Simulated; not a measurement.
**BaAlSiH: energy against volume in PBE, exact exchange and the RPA**

The task here is to estimate one member of a computed series from the others.

Program: an electronic-structure code. PBE orbitals, norm-conserving pseudopotentials, plane waves. Computed at 0 K without zero-point motion; spin polarisation is off.

## The cell

The cell was relaxed beforehand with r2SCAN; volume changes: +0 %, -5 %, +5 %, -10 %, +10 %.

It is trigonal, P3m1 (No. 156); conventional cell a = 4.319 Å, c = 5.253 Å, 21.22 Å³ an atom. Around Ba lie 3 H at 2.59 Å; around Al lie 1 H at 1.73 Å and 3 Si at 2.53 Å; around Si lie 3 Al at 2.53 Å; around H lie 1 Al at 1.73 Å.

Coordinates:

```cif
data_structure
_symmetry_space_group_name_H-M 'P3m1'
_symmetry_Int_Tables_number 156
_cell_length_a 4.3189
_cell_length_b 4.3189
_cell_length_c 5.2533
_cell_angle_alpha 90.000
_cell_angle_beta 90.000
_cell_angle_gamma 120.000
_cell_volume 84.86
loop_
_atom_site_label
_atom_site_type_symbol
_atom_site_symmetry_multiplicity
_atom_site_Wyckoff_symbol
_atom_site_fract_x
_atom_site_fract_y
_atom_site_fract_z
_atom_site_occupancy
Ba1 Ba 1 a 0.00000 0.00000 0.00136 1
Al1 Al 1 c 0.66667 0.33333 0.46351 1
Si1 Si 1 b 0.33333 0.66667 0.54302 1
H1 H 1 c 0.66667 0.33333 0.13501 1
```

Set-up of the first run:

The input, input.yaml:

```yaml
crystal:
  lattice:
    - [4.3189326544, 0.0, 0.0]
    - [-2.1594663272, 3.7403053959, 0.0]
    - [0.0, 0.0, 5.2532796738]
  atoms:
    - { symbol: Ba, position: [0.0, 0.0, 0.0013620371] }
    - { symbol: Al, position: [0.6666666667, 0.3333333333, 0.4635070424] }
    - { symbol: Si, position: [0.3333333333, 0.6666666667, 0.5430181683] }
    - { symbol: H, position: [0.6666666667, 0.3333333333, 0.1350137522] }
kpoints:
  mp_grid: { grid: [6, 6, 2] }
hamiltonian:
  xc: pbe
  pseudopotentials: { kind: nc }
scf:
  occupations: { method: fixed }
output:
  rpa_energy:
    ecut_chi_ladder: [144, 161, 179, 198, 218]
    long_wavelength: optical_limit
basis:
  ecutwfc: 979.609905
```

Steps of the session up to this table: The unscaled cell; Volume -5 %; Volume +5 %; Volume -10 %; Volume +10 %.

One of the session's tables, all rows but one given; the rest of the session is left out.

It belongs to the step «The three curves». Energies in meV/atom from the unscaled cell:

| volume (Å³/atom) | PBE | exact exchange | EXX+RPA | RPA correlation |
| --- | --- | --- | --- | --- |
| 19.094 | 43.8 | 105.0 | 17.3 | -87.7 |
| 20.155 | 10.3 | 37.7 | -2.5 | -40.2 |
| 21.216 | 0.0 | 0.0 | 0.0 | 0.0 |
| 22.276 | ? | ? | ? | ? |
| 23.337 | 29.1 | -10.3 | 54.0 | 64.3 |

**Question.** Estimate the row for volume (Å³/atom) = 22.276.

Worked estimate for «PBE». A straight line through the neighbours (21.216, 0.0) and (23.337, 29.1) gives 0.0 + (29.1 − 0.0) × (22.276 − 21.216) / (23.337 − 21.216) = 14.5; a parabola fitted to 3 rows on both sides gives 6.3.

The run gave: PBE: 7.6; exact exchange: -14.4; EXX+RPA: 20.3; RPA correlation: 34.7. In «PBE» the line misses by +6.9 and the parabola by -1.3.

Time and hardware: 5 timed runs behind this (inputs of 4 atoms) needed 7 to 11 min of wall time each (median 9.3 min), on one NVIDIA H100 GPU, with 2 threads of AMD EPYC 7R13 (Zen 3). The hosts were shared with other jobs. The program was a development build.
